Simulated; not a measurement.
Gradients in Te4Mo3 at several cell volumes

Reference cell: a refined structure from the COD, its atoms then relaxed with PBE in this cell.

Space group R-3:H (No. 148); a = 10.1790, c = 11.6740 Å, γ = 120.00°.

```
site  Wyckoff  site symmetry       x       y       z
 Te1       6c             3.  0.0000  0.0000  0.2928
 Te3      18f              1  0.2954  0.3331  0.5806
  Mo      18f              1  0.5243  0.3514  0.4319
```

One atom of each set is listed; the run and its k-mesh use a cell of 14 atoms with edges of 7.05, 7.05, 7.05 Å.

The numbers come from a DFT calculation (PBE, plane waves and PAW, scalar-relativistic, 420 eV cutoff, Γ-centred 5×5×5 k-points, Fermi–Dirac smearing 0.05 eV).

The cell is scaled uniformly, and the ions relax again at each size.

| V/V₀ | Te1 V_zz (η) | Te3 V_zz (η) | Mo V_zz (η) |
| --- | --- | --- | --- |
| 0.94 | -8.44 (0.00) | 11.42 (0.91) | 4.34 (0.48) |
| 0.96 | -8.54 (0.00) | 11.40 (0.88) | 4.01 (0.45) |
| 0.98 | ? | ? | ? |
| 1.00 | -8.63 (0.00) | 11.52 (0.80) | 3.52 (0.36) |
| 1.02 | -8.57 (0.00) | 11.58 (0.76) | 3.29 (0.32) |
| 1.04 | -8.47 (0.00) | 11.60 (0.75) | 3.05 (0.28) |
| 1.06 | -8.40 (0.00) | 11.59 (0.74) | 2.80 (0.27) |

(1) Fill in the row for V/V₀ = 0.98 (V_zz in 10²¹ V/m²).

With no gap above 0.1 eV, as in a metal, the gradients converge slowly in k; expect changes of a tenth or more on a denser mesh. Without spin–orbit coupling the gradients at and beside Te can be off by some per cent, at some sites by more.

## Answers

(1) Te1: -8.63 (0.00), Te3: 11.49 (0.83), Mo: 3.77 (0.40). Worked for Mo: a power law through the other 6 rows, |V_zz| = 3.49 × (V/V₀)^-3.55, gives 3.75 at V/V₀ = 0.98, against 3.77 from the run (-0.7 %). Logarithmic slopes d ln|V_zz|/d ln V over the series, for the sites that change steadily: Mo -3.6. Point charges on a uniformly scaled lattice would give −1; atoms that shift within the cell as it changes, and charge that moves in the bonds, make the difference.

On Te1 the rows don't lie on one smooth curve; each relaxation stops at forces of about 0.02 eV/Å, which can cause such scatter.

Run times: 7 timed runs behind this (inputs of 14 atoms) took 26 to 42 s of wall time each (median 31 s), on 4 threads of Intel Xeon 6975P-C (Granite Rapids). Launch command: `dft run input.yaml --threads 4 --pin off --max-ram 8192MiB --backend cpu --events-out ev --progress --plain --runs-dir out`. The hosts were shared, so the times are rough. The program was a development build.
